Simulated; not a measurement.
Here is a calculation.

input.yaml

```yaml
crystal:
  lattice:
    - [3.544, 0.0, 0.0]
    - [0.0, 3.544, 0.0]
    - [0.0, 0.0, 8.055]
  atoms:
    - { symbol: Zr, position: [0.5, 0.0, 0.7275] }
    - { symbol: Zr, position: [0.0, 0.5, 0.2725] }
    - { symbol: S, position: [0.5, 0.0, 0.378] }
    - { symbol: S, position: [0.0, 0.5, 0.622] }
    - { symbol: Si, position: [0.5, 0.5, 0.0] }
    - { symbol: Si, position: [0.0, 0.0, 0.0] }
hamiltonian:
  xc: rpbe
  pseudopotentials: { kind: paw }
  dispersion: d3bj
kpoints:
  mp_grid: { grid: [8, 8, 4] }
scf:
  occupations: { method: fermi_dirac, width: 0.05 }
output:
  forces: true
  stress: true
relax:
  f_tol: 0.01
  max_steps: 40
  cell: { stress_tol: 0.05 }
```

Potentials or basis: built-in PAW.

The run is started by

```console
$ dft run input.yaml --threads 2 --pin off --max-ram 5632MiB --backend cpu --events-out ev --progress --plain --runs-dir out
```

Question: Predict the space group after relaxing (to 0.05 Å).

Answer: P4/nmm (No. 129).

Question: Predict the relaxed volume.

Answer: 14.39 Å³/atom.

Question: Estimate the relaxed cell.

Answer: a = 3.359 Å, b = 3.359 Å, c = 7.651 Å, α = 90.00°, β = 90.00°, γ = 90.00°.

Final structure:
```yaml
crystal:
  lattice:
    - [3.35939, 0.00000, 0.00000]
    - [0.00000, 3.35939, 0.00000]
    - [0.00000, 0.00000, 7.65066]
  atoms:
    - { symbol: Zr, position: [0.50000, 0.00000, 0.72733] }
    - { symbol: Zr, position: [0.00000, 0.50000, 0.27267] }
    - { symbol: S, position: [0.50000, 0.00000, 0.38318] }
    - { symbol: S, position: [0.00000, 0.50000, 0.61682] }
    - { symbol: Si, position: [0.50000, 0.50000, 0.00000] }
    - { symbol: Si, position: [0.00000, 0.00000, 0.00000] }
```

Caveat: the volume moved by -15 % from the deposited cell, more than functionals usually miss; the PAW data sets come from PBE, with cores solved anew for the run's functional, which leaves a small shift of forces and pressure.

Cost: the RPBE+D3(BJ) cell relaxation behind this (6 atoms in its input) needed 16 s (wall time) on 2 threads of Intel Xeon Platinum 8488C (Sapphire Rapids), with a peak memory of 0.49 GiB. The host was shared, so the time is rough. The program was a development build.
